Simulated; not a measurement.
Set up this calculation, as the native input.

| Item | Value |
| --- | --- |
| Task | band structure |
| Functional | r2SCAN |
| Potentials or basis | all-electron LAPW, scalar-relativistic |
| Cutoff | 188 eV (chosen from the basis error) |
| Basis error allowed | 0.001 eV/atom |
| k mesh | 8 × 8 × 4 |
| Occupations | fermi-dirac, width 0.05 eV |
| Spin | no spin polarisation |

The system is Bi.

```
Bi
1.0
     3.23838    0.00000    0.00000
     0.00000    3.22164    0.00000
    -0.08045    0.00000    6.44389
Bi
2
Direct
  0.54425 0.00000 0.74958
  0.45575 0.00000 0.25042
```

This isn't the form of Bi at room conditions, which is rhombohedral.

The input as run:

input.yaml

```yaml
crystal:
  lattice:
    - [3.238376246, 0.0, 0.0]
    - [0.0, 3.22164332, 0.0]
    - [-0.0804548793, 0.0, 6.4438887882]
  atoms:
    - { symbol: Bi, position: [0.54424725, 0.0, 0.74957789] }
    - { symbol: Bi, position: [0.45575275, 0.0, 0.25042211] }
kpoints:
  mp_grid: { grid: [8, 8, 4] }
  band_path:
    path:
      - [0.0, 0.0, 0.0]
      - [0.0, 0.0, 0.5]
      - [-0.4969406608, 0.0, 0.512346095]
      - [-0.5, 0.0, 0.5]
      - [-0.5, 0.5, 0.5]
      - [-0.5030593392, 0.5, 0.487653905]
      - [-0.5, 0.5, 0.0]
      - [-0.5, 0.0, 0.0]
    npoints: 6
scf:
  occupations: { method: fermi_dirac, width: 0.05 }
hamiltonian:
  xc: r2scan
  pseudopotentials: { kind: all_electron, lapw: { basis_error: 0.001 } }
output:
  forces: true
  stress: true
  eigenvalues: true
```

Potentials or basis: all-electron LAPW, scalar-relativistic.

The run is started by

```bash
$ dft run input.yaml --threads 1 --pin off --max-ram 3072MiB --backend cpu --events-out ev --progress --plain --runs-dir out
```

Results of the run:

The pressure is 1.1 GPa, the largest force is 0.026 eV/Å and the band gap along the path is none (metal or under the smearing width).

Caveat: spin-orbit coupling is left out, which moves the levels of the heavy elements.

Wall time 49 s on 1 thread of Arm Neoverse V1, on a shared host, peak memory 0.56 GiB.
